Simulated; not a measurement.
# Smearing, entropy and the zero-width energy in CaTl3

These are results of DFT PBE, scalar-relativistic, plane waves, PAW, not measurements.

```
CELL_PARAMETERS angstrom
4.79400 0.00000 0.00000
0.00000 4.79400 0.00000
0.00000 0.00000 4.79400
ATOMIC_POSITIONS crystal
Ca 0.00000 0.00000 0.00000
Tl 0.00000 0.50000 0.50000
Tl 0.50000 0.00000 0.50000
Tl 0.50000 0.50000 0.00000
```

The plane-wave cutoff is 420 eV and the Γ-centred k-mesh is 10×10×10. The spin treatment is unpolarised.

The same metal under several smearings of width σ, on one mesh. F is the free energy, TS the smearing's entropy term for the cell of 4 atoms, and E = F + TS. Gaussian occupations are ½ erfc[(ε − μ)/σ], and N counts both spins. Spin–orbit coupling is left out, which shifts the bands of heavy elements.

```
       rule  σ (eV) F − F(narrowest) (meV/atom) TS (meV/cell)
Fermi–Dirac    0.02                        0.000          2.640
Fermi–Dirac    0.05                       -1.842         18.063
Fermi–Dirac     0.2                      -36.167        291.129
Fermi–Dirac     0.5                     -222.536       1741.569
   Gaussian     0.1                       -0.951         10.792
   Gaussian     0.2                       -5.095         44.599
```

Problem. For a density of states N (both spins) that is flat over the smeared range, TS = Nσ²/2 (Gaussian) and (π²/3)Nσ² (Fermi–Dirac). What N does each run give?

Solution.
```tsv
rule	σ (eV)	N (states/eV a cell)
Fermi–Dirac	0.02	2.01
Fermi–Dirac	0.05	2.20
Fermi–Dirac	0.2	2.21
Fermi–Dirac	0.5	2.12
Gaussian	0.1	2.16
Gaussian	0.2	2.23
```

Equal entropy needs σ_Gauss = π√(2/3) σ_FD = 2.57 σ_FD, so a Fermi–Dirac width acts like a Gaussian one 2.57 times as large. At the narrowest widths only the few mesh levels within σ of μ count, so N can scatter there.

Problem. To second order F = E0 − TS/2 and E = E0 + TS/2. How well does E0 = (E + F)/2 undo the smearing?

Solution.
| rule | σ (eV) | F − E0(narrowest) (meV/atom) | (E + F)/2 − E0(narrowest) (meV/atom) |
| --- | --- | --- | --- |
| Fermi–Dirac | 0.02 | -0.33 | 0.00 |
| Fermi–Dirac | 0.05 | -2.17 | 0.09 |
| Fermi–Dirac | 0.2 | -36.50 | -0.11 |
| Fermi–Dirac | 0.5 | -222.87 | -5.17 |
| Gaussian | 0.1 | -1.28 | 0.07 |
| Gaussian | 0.2 | -5.43 | 0.15 |

At Gaussian 0.2 eV the free energy is off by -5.43 meV/atom and the mean by 0.15. What remains is of order σ⁴ plus the mesh error of the narrowest run, which is no exact reference. Forces and stress are derivatives of F, not of E0, so they keep the σ² error.

Time and hardware: 6 timed runs behind this (PBE single point; inputs of 4 atoms) needed 6 to 7.2 s of wall time each (median 6.9 s), on 2 threads (processor not recorded). The program was a development build.
